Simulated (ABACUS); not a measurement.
Runs of ABACUS 3.10.1 on SiTe2. Symmetry: P-3m1, No. 164, trigonal system. The conventional cell has a = 3.800 Å, b = 3.800 Å, c = 7.079 Å, α = 90.00°, β = 90.00°, γ = 120.00°. Te (site symmetry 3m) has 3 Si at 2.72 Å as nearest neighbours. Si (site symmetry -3m) has 6 Te at 2.72 Å as nearest neighbours. The cell comes from a database or a generator and needn't be the stable form of this composition.

```csv
task,potentials or basis,cell,gap on the mesh (eV),pressure (GPa),V0 of scaled cells (Å³/atom),B0 (GPa),largest force (eV/Å)
single point,"PseudoDojo NC SR 0.4.1 PBE standard, DZP LCAO (the cutoffs set its grid)",as given,none,(c),-,-,0.44
single point,"PseudoDojo NC SR 0.4.1 PBE standard, TZDP LCAO (the cutoffs set its grid)",as given,none,(a),-,-,(b)
single point,"PseudoDojo NC SR 0.4.1 PBE standard, DZP LCAO (the cutoffs set its grid)","atoms moved at random, drawn with an rms of 0.05 Å",none,1.6,-,-,0.42
equation of state,"PseudoDojo NC SR 0.4.1 PBE standard, DZP LCAO (the cutoffs set its grid)",as given,-,-,30.59,50,-
equation of state,"PseudoDojo NC SR 0.4.1 PBE standard, TZDP LCAO (the cutoffs set its grid)",as given,-,-,30.13,52,-
```

Alike in all rows: level PBE; no spin polarisation; k mesh 8 × 8 × 4; cutoff (eV) 1361; smearing fermi-dirac 0.05 eV.

**Question.** Fill in the values left out.

**Answer.** (a) 1.1; (b) 0.30; (c) 1.9.

Caveats: the atomic orbitals were generated for these runs and aren't a published set; the basis of atomic orbitals isn't converged, which shifts pressures, moduli and gaps; this functional lacks dispersion, which binds the layers, so the pressure and a relaxed spacing across them are unreliable (some runs); the cell was scaled at fixed shape and fractional positions, which overstates the stiffness of a crystal with free parameters, most of all of layers and chains (some runs).

A k mesh can miss the band edges, and the runs leave out spin-orbit coupling on Te.

A gap of «none» marks a metal or a gap under the smearing width.

Wall time of the runs with 3 atoms in the input: PBE single point (3 runs), 6.8 to 14 s each; PBE equation of state (2 runs), 46 to 94 s each. They ran on 4 MPI ranks of AMD EPYC 7B13 (Zen 3). Launch command: `OMP_NUM_THREADS=1 mpirun -np 4 abacus > log`. This isn't a like-for-like benchmark. The hosts were shared, so the times are rough.
